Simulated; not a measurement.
The system is Bi.

```
CELL_PARAMETERS angstrom
3.23838 0.00000 0.00000
0.00000 3.22164 0.00000
-0.08045 0.00000 6.44389
ATOMIC_POSITIONS crystal
Bi 0.54425 0.00000 0.74958
Bi 0.45575 0.00000 0.25042
```

This isn't the form of Bi at room conditions, which is rhombohedral.

Base run:

```yaml
Program: an electronic-structure code
Functional: PBEsol
Potentials_or_basis: all-electron LAPW, non-relativistic
Cutoff: 188 eV
Density_cutoff: 751 eV
Basis_error_allowed: 0.001 eV/atom
k_mesh: 8 × 8 × 4
Occupations: fermi-dirac, width 0.05 eV
Spin: no spin polarisation
```

Its results: pressure 1.6 GPa; largest force 0.064 eV/Å.

Task: After a change of settings the same cell gave: pressure -0.4 GPa; largest force 0.013 eV/Å. Which change was it?
A. potentials or basis from all-electron LAPW, non-relativistic to all-electron LAPW, inner shells corrected to Dirac's equation
B. functional from PBEsol to LDA; potentials or basis from all-electron LAPW, non-relativistic to all-electron LAPW, scalar-relativistic
C. functional from PBEsol to r2SCAN; potentials or basis from all-electron LAPW, non-relativistic to all-electron LAPW, scalar-relativistic

Result: A.

Caveats: relativity is left out, which matters for the heavier elements (some runs).

Not every run made on this cell is shown here.

Wall times with 2 atoms in the input: LDA band structure, 40 s on one thread of Arm Neoverse V1; r2SCAN band structure, 49 s on one thread of Arm Neoverse V1; PBEsol band structure (4 runs), 84 s to 2.9 min each on one thread of Intel Xeon at 2.5 GHz (Skylake/Cascade Lake). The times give a sense of scale, and aren't a controlled comparison. The hosts were shared, and the program was a development build.
